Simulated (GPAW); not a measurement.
# LuN (Fm-3m) in GPAW: equation of state

Aim: energy against volume of LuN in PBE, for its equilibrium volume and stiffness.

Everything below comes from runs of GPAW 26.7.0. Logs are shortened: lines on timing, memory, paths and dates and some standing lists are left out, and cuts for length are marked. The log counts tension as positive stress, the text compression.

**1. The crystal as given**

The structure is cubic, space group Fm-3m (No. 225). Conventional cell: a = 4.766 Å, b = 4.766 Å, c = 4.766 Å, α = 90.00°, β = 90.00°, γ = 90.00°. Around Lu (site symmetry m-3m) lie 6 N at 2.38 Å. Around N (site symmetry m-3m) lie 6 Lu at 2.38 Å.

**2. Equation of state, PBE**

File run.py:

```python
from ase import Atoms
from ase.eos import EquationOfState
from ase.io import Trajectory
from ase.units import GPa
from gpaw import GPAW, PW

atoms = Atoms(['Lu', 'N'],
              cell=[[0.0, 2.383, 2.383],
                    [2.383, 0.0, 2.383],
                    [2.383, 2.383, 0.0]],
              scaled_positions=[[0.0, 0.0, 0.0],
                                [0.5, 0.5, 0.5]],
              pbc=True)

traj = Trajectory('eos.traj', 'w')
volumes, energies = [], []
for x in [0.94, 0.96, 0.98, 1.0, 1.02, 1.04, 1.06]:
    a = atoms.copy()
    a.set_cell(atoms.cell * x**(1 / 3), scale_atoms=True)
    calc = GPAW(mode=PW(800),
                xc='PBE',
                kpts={'size': (10, 10, 10), 'gamma': True},
                occupations={'name': 'fermi-dirac', 'width': 0.05},
                nbands=29,
                convergence={'density': 1e-05, 'energy': 1e-05},
                maxiter=150,
                txt=f'eos-{x:.2f}.txt')
    a.calc = calc
    energies.append(a.get_potential_energy(force_consistent=True))
    volumes.append(a.get_volume())
    p = -a.get_stress()[:3].mean() / GPa
    calc.write(f'eos-{x:.2f}.gpw')
    traj.write(a)
    print(f'{x:.2f} {volumes[-1]:10.4f} A^3 {energies[-1]:14.6f} eV {p:9.3f} GPa', flush=True)

v0, e0, B = EquationOfState(volumes, energies, eos='birchmurnaghan').fit()
print(f'V0 = {v0:.4f} A^3, E0 = {e0:.6f} eV, B0 = {B / GPa:.2f} GPa')
```

Potentials or basis: GPAW PAW data sets (gpaw-data 1.2.1), pw.

Started as:

```bash
> OMP_NUM_THREADS=1 python run.py
```

What it wrote:

```text
__  _  _
 | _ |_)|_||  |
 |__||  | ||/\| - 26.7.0

Input parameters:
  mode=PW(ecut=800.0),
  convergence={'density': 1e-05, 'energy': 1e-05},
  kpts=MonkhorstPack(size=(10, 10, 10), gamma=True),
  maxiter=150,
  nbands=29,
  occupations=Occupations(name='fermi-dirac', width=0.05),
  xc=XC(name='PBE')

Diagonalizing LCAO Hamiltonian
Converting LCAO to pw mode

               N

       Lu

Atoms  # Å, Bohr magnetons
|   | symbol |        x |        y |        z |    initial magnetic moments |
|---|--------|----------|----------|----------|-----------------------------|
| 0 |     Lu | 0.000000 | 0.000000 | 0.000000 | ( 0.0000,  0.0000,  0.0000) |
| 1 |      N | 2.334354 | 2.334354 | 2.334354 | ( 0.0000,  0.0000,  0.0000) |

Unit cell  # Å
| periodic |        x |        y |        z |  lengths |    angles |
|----------|----------|----------|----------|----------|-----------|
|      yes | 0.000000 | 2.334354 | 2.334354 | 3.301275 | 60.000000 |
|      yes | 2.334354 | 0.000000 | 2.334354 | 3.301275 | 60.000000 |
|      yes | 2.334354 | 2.334354 | 0.000000 | 3.301275 | 60.000000 |

Number of symmetries: 48
Symmetry operations  # r_c * U_cc + t_c -> r_c
|    | kind |            matrix            |
|----|------|------------------------------|
|  0 |  σ   |  1, 0, 0,  1, 0,-1,  1,-1, 0 |
|  1 |  C2  |  1, 0, 0,  1,-1, 0,  1, 0,-1 |
|  2 |  E   |  1, 0, 0,  0, 1, 0,  0, 0, 1 |
|  3 |  σ   |  1, 0, 0,  0, 0, 1,  0, 1, 0 |
|  4 |  C4  |  1, 0,-1,  1, 0, 0,  1,-1, 0 |
|  5 |  S6  |  1, 0,-1,  1,-1, 0,  1, 0, 0 |
|  6 |  σ   |  1, 0,-1,  0, 1,-1,  0, 0,-1 |
|  7 |  C3  |  1, 0,-1,  0, 0,-1,  0, 1,-1 |
|  8 |  S6  |  1,-1, 0,  1, 0, 0,  1, 0,-1 |
|  9 |  C4  |  1,-1, 0,  1, 0,-1,  1, 0, 0 |
| 10 |  C3  |  1,-1, 0,  0,-1, 1,  0,-1, 0 |
| 11 |  σ   |  1,-1, 0,  0,-1, 0,  0,-1, 1 |
| 12 |  σ   |  0, 1, 0,  1, 0, 0,  0, 0, 1 |
| 13 |  C4  |  0, 1, 0,  0, 1,-1, -1, 1, 0 |
| 14 |  C3  |  0, 1, 0,  0, 0, 1,  1, 0, 0 |
| 15 |  S6  |  0, 1, 0, -1, 1, 0,  0, 1,-1 |
| 16 |  C2  |  0, 1,-1,  1, 0,-1,  0, 0,-1 |
| 17 |  σ   |  0, 1,-1,  0, 1, 0, -1, 1, 0 |
| 18 |  S4  |  0, 1,-1,  0, 0,-1,  1, 0,-1 |
| 19 |  C4  |  0, 1,-1, -1, 1, 0,  0, 1, 0 |
| 20 |  C3  |  0, 0, 1,  1, 0, 0,  0, 1, 0 |
| 21 |  σ   |  0, 0, 1,  0, 1, 0,  1, 0, 0 |
| 22 |  S6  |  0, 0, 1,  0,-1, 1, -1, 0, 1 |
| 23 |  C4  |  0, 0, 1, -1, 0, 1,  0,-1, 1 |
| 24 |  S4  |  0, 0,-1,  1, 0,-1,  0, 1,-1 |
| 25 |  C3  |  0, 0,-1,  0, 1,-1,  1, 0,-1 |
| 26 |  C2  |  0, 0,-1,  0,-1, 0, -1, 0, 0 |
| 27 |  S6  |  0, 0,-1, -1, 0, 0,  0,-1, 0 |
| 28 |  S4  |  0,-1, 1,  1,-1, 0,  0,-1, 0 |
| 29 |  C4  |  0,-1, 1,  0, 0, 1, -1, 0, 1 |
| 30 |  C2  |  0,-1, 1,  0,-1, 0,  1,-1, 0 |
| 31 |  σ   |  0,-1, 1, -1, 0, 1,  0, 0, 1 |
| 32 |  C3  |  0,-1, 0,  1,-1, 0,  0,-1, 1 |
| 33 |  S6  |  0,-1, 0,  0, 0,-1, -1, 0, 0 |
| 34 |  S4  |  0,-1, 0,  0,-1, 1,  1,-1, 0 |
| 35 |  C2  |  0,-1, 0, -1, 0, 0,  0, 0,-1 |
| 36 |  C2  | -1, 1, 0,  0, 1, 0,  0, 1,-1 |
| 37 |  S6  | -1, 1, 0,  0, 1,-1,  0, 1, 0 |
| 38 |  S4  | -1, 1, 0, -1, 0, 1, -1, 0, 0 |
| 39 |  C3  | -1, 1, 0, -1, 0, 0, -1, 0, 1 |
| 40 |  S6  | -1, 0, 1,  0, 0, 1,  0,-1, 1 |
| 41 |  C2  | -1, 0, 1,  0,-1, 1,  0, 0, 1 |
| 42 |  C3  | -1, 0, 1, -1, 1, 0, -1, 0, 0 |
| 43 |  S4  | -1, 0, 1, -1, 0, 0, -1, 1, 0 |
| 44 |  C2  | -1, 0, 0,  0, 0,-1,  0,-1, 0 |
| 45 |  i   | -1, 0, 0,  0,-1, 0,  0, 0,-1 |
| 46 |  σ   | -1, 0, 0, -1, 1, 0, -1, 0, 1 |
| 47 |  C2  | -1, 0, 0, -1, 0, 1, -1, 1, 0 |

BZ-sampling:
  Number of BZ points: 1000
  Number of IBZ points: 47

  Monkhorst-Pack size: [10, 10, 10]
  Monkhorst-Pack shift: [0.05, 0.05, 0.05]

K-points  # in reciprocal-cell coordinates
|     |                                coordinates |     weight |
|-----|--------------------------------------------|------------|
|   0 | (  0.00000000,   0.00000000,   0.00000000) | 0.00100000 |
|   1 | (  0.10000000,   0.10000000,   0.00000000) | 0.00600000 |
|   2 | (  0.10000000,   0.10000000,   0.10000000) | 0.00800000 |
|   3 | (  0.20000000,   0.10000000,   0.10000000) | 0.01200000 |
|   4 | (  0.20000000,   0.20000000,   0.00000000) | 0.00600000 |
|   5 | (  0.20000000,   0.20000000,   0.10000000) | 0.02400000 |
|   6 | (  0.20000000,   0.20000000,   0.20000000) | 0.00800000 |
|   7 | (  0.30000000,   0.20000000,   0.10000000) | 0.02400000 |
|   8 | (  0.30000000,   0.20000000,   0.20000000) | 0.02400000 |
|   9 | (  0.30000000,   0.30000000,   0.00000000) | 0.00600000 |
| ... |                                            |            |
|  46 | (  0.50000000,   0.50000000,   0.50000000) | 0.00400000 |

Plane wave coefficients: 1326
Cutoff: 800.0 eV

Spin-components: 1 (collinear spins)
Bands:           29
Projectors:      13
Spin-degeneracy: 2
Datatype:        complex128

Density:
  Valence electrons: 30.0
  Components: 1
  Grid points: [24 24 24]
  Charge: 0.0  # |e|

Potential:
  Grid points: [24 24 24]

species:
  Lu:
    name:    Lutetium
    Z:       71.0
    valence: 25
    core:    46
    charge:  0.0  # [|e|]
    compensation charges:
      type: gauss
      rc: 0.35  # [Å]
      lmax: 2
    cutoffs:
      filter: 1.17  # [Å]
      core: 1.59  # [Å]
    projectors
    | kind |    occ | energy [eV] | rcut [Å] |
    |------|--------|-------------|----------|
    |   5s |  2.000 |     -61.058 |    1.164 |
    |   6s |  2.000 |      -4.659 |    1.164 |
    |   5p |  6.000 |     -31.661 |    1.164 |
    |   6p |  0.000 |      -1.345 |    1.164 |
    |   5d |  1.000 |      -1.749 |    1.164 |
    |   4f | 14.000 |      -9.614 |    1.164 |
    |    d |        |      25.463 |    1.164 |
    |    f |        |      17.597 |    1.164 |

    Using partial waves for Lu as LCAO basis

  N:
    name:    Nitrogen
    Z:       7.0
    valence: 5
    core:    2
    charge:  0.0  # [|e|]
    compensation charges:
      type: gauss
      rc: 0.18  # [Å]
      lmax: 2
    cutoffs:
      filter: 1.11  # [Å]
      core: 0.96  # [Å]
    projectors
    | kind |    occ | energy [eV] | rcut [Å] |
    |------|--------|-------------|----------|
    |   2s |  2.000 |     -18.583 |    0.603 |
    |   2p |  3.000 |      -7.089 |    0.529 |
    |    s |        |       8.629 |    0.603 |
    |    p |        |      20.123 |    0.529 |
    |    d |        |       0.000 |    0.577 |

    Using partial waves for N as LCAO basis

Reference energy: -397768.956652  # eV

eigensolver:
  PPCG
  Converge bands: occupied
  niter=2

density mixing:
  MSR1-Mixer
  Pratt-step length: 0.05
  Maximum mixing coefficient: 0.75
  Old densities: 10
  SVD Regularization: 0.005
  Good broyden scale: 1.0
  Trust region scale: 1.0
  Backstep threshold: 4.0
  History deletion threshold: 6.0
  Fourier metric: weight=20.0, sigma=0.015

occupation numbers:
  Fermi-Dirac:
    width: 0.0500  # eV

poisson solver:
  ecut: 6400.0  # eV

xc functional:
[... 9 lines left out ...]
|iter     | |      energy | eigst |  dens |
|---------|-|-------------|-------|-------|
|iter:   1| |  -18.141874 | -0.68 |       |
|iter:   2| |  -17.419761 | -2.76 | -1.10 |
|iter:   3| |  -15.930675 | -1.84 | -1.16 |
|iter:   4| |  -15.928789 | -3.43 | -1.79 |
|iter:   5| |  -15.933834 | -3.54 | -1.97 |
|iter:   6| |  -15.933399 | -4.54 | -3.02 |
|iter:   7| |  -15.933416 | -6.48 | -3.27 |
|iter:   8| |  -15.933430c| -6.10 | -3.49 |
|iter:   9| |  -15.933430c| -7.51c| -4.59 |
|iter:  10| |  -15.933430c| -8.47c| -5.03c|

Converged in 10 steps
Energy contributions relative to reference atoms: (reference = -397768.956652)

Energy contributions:
  Kinetic:          11.524730
  Coulomb:         -10.574665
  Zero:             -0.089181
  External:          0.000000
  Xc:              -16.793930
  Entropy:          -0.000769
  Spinorbit:         0.000000
  ----------------------------
  Free energy:     -15.933815
  Extrapolated:    -15.933430

dipole moment: (-21.383614, -21.383614, -21.383614)  # |e|*Ang

Fermi level: 11.222
Eigenvalues  # (at kpt = [0.000, 0.000, 0.000])
| band index |      eig [eV] | occ [0-2] |
|------------|---------------|-----------|
|          0 |       -43.178 |     2.000 |
|        ... |               |           |
|          4 |        -2.999 |     2.000 |
|          5 |         7.803 |     2.000 |
|          6 |         7.803 |     2.000 |
|          7 |         7.803 |     2.000 |
|          8 |         8.052 |     2.000 |
|          9 |         8.255 |     2.000 |
[... 8 lines left out ...]
|         18 |        15.181 |     0.000 |
|         19 |        16.965 |     0.000 |
|        ... |               |           |
|         28 |        41.833 |     0.000 |

No gap
No difference between direct/indirect transitions

Stress tensor  # eV/Ang^3
|         x |         y |         z |
|-----------|-----------|-----------|
| -0.071199 |  0.000000 |  0.000000 |
|  0.000000 | -0.071199 |  0.000000 |
|  0.000000 |  0.000000 | -0.071199 |

# Writing to eos-0.94.gpw (mode='')
```

eos-0.96.txt:

```text
SCF iterations
|iter     | |      energy | eigst |  dens |
|---------|-|-------------|-------|-------|
|iter:   1| |  -18.157801 | -0.71 |       |
|iter:   2| |  -17.441377 | -2.77 | -1.10 |
|iter:   3| |  -15.965160 | -1.84 | -1.16 |
|iter:   4| |  -15.962468 | -2.89 | -1.78 |
|iter:   5| |  -15.966992 | -3.50 | -1.96 |
[... 43 lines left out ...]
|         18 |        14.710 |     0.000 |
|         19 |        16.620 |     0.000 |
|        ... |               |           |
|         28 |        40.944 |     0.000 |

No gap
No difference between direct/indirect transitions

Stress tensor  # eV/Ang^3
|         x |         y |         z |
|-----------|-----------|-----------|
| -0.043759 | -0.000000 | -0.000000 |
| -0.000000 | -0.043759 | -0.000000 |
| -0.000000 | -0.000000 | -0.043759 |

# Writing to eos-0.96.gpw (mode='')
```

Run time: 4.5 min. Hardware: 1 thread of Arm Neoverse V2, shared host; peak memory 0.37 GiB.

Results:

```yaml
Equilibrium_volume: 13.54 Å³/atom
Bulk_modulus: 171 GPa
Pressure_derivative_of_the_bulk_modulus: 4.1
```

Energy against volume, from the lowest point:
| volume (Å³/atom) | energy (meV/atom) |
| --- | --- |
| 12.720 | 29.20 |
| 12.991 | 12.60 |
| 13.262 | 3.12 |
| 13.532 | 0.00 |
| 13.803 | 2.76 |
| 14.074 | 10.64 |
| 14.344 | 23.33 |

Caveat: one-centre terms of the f shell are cut off. The run has no spin-orbit coupling, so splittings on Lu are missing.
